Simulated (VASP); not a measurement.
TiPd under changes of volume

One of the cells (15.779 Å³/atom); the others are scaled copies at fixed shape and fractional positions:

```
Pd Ti
1.0
     3.16011    0.00000    0.00000
     0.00000    3.16011    0.00000
     0.00000    0.00000    3.16011
Pd Ti
1 1
Direct
  0.00000 0.00000 0.00000
  0.50000 0.50000 0.50000
```

| Item | Value |
| --- | --- |
| Program | VASP 6.6.1 |
| Functional | r2SCAN |
| Potentials or basis | VASP PAW PBE potentials, release 64 (Pd, Ti_sv) |
| Cutoff | 520 eV |
| k mesh | 8 × 8 × 8 |
| Occupations | fermi-dirac, width 0.05 eV |
| Spin | no spin polarisation |

```tsv
volume (Å³/atom)	energy over the lowest point (meV/atom)	pressure (GPa)
15.148	14.34	7.4
15.463	3.51	3.5
15.779	0.00	-0.1
16.094	3.04	-3.2
16.410	?	?
```

Q: What does the run at 16.410 Å³/atom give?

A: Energy over the lowest point 11.94 meV/atom; pressure -6.0 GPa.

Worked out: A Birch-Murnaghan fit of order 2 (a polynomial in V^(-2/3)) to the other rows has its minimum at 15.78 Å³/atom with B0 = V·E''(V) = 167 GPa. It gives 12.10 meV/atom at 16.410 Å³/atom, against the run's 11.94, and -dE/dV = -6.0 GPa, against -6.0.

Energies are extrapolated to zero smearing.

Caveats: the PAW data sets were made with another functional, which shifts forces and pressure a little.

Timing: 5 timed runs behind this (r2SCAN equation of state; inputs of 2 atoms) took 41 to 48 s of wall time each (median 44 s), on one MPI rank of Intel Xeon Platinum 8259CL (Skylake/Cascade Lake). Launch command: `mpirun -np 1 vasp_std > vasp.out`. The hosts were shared, so the times are rough.
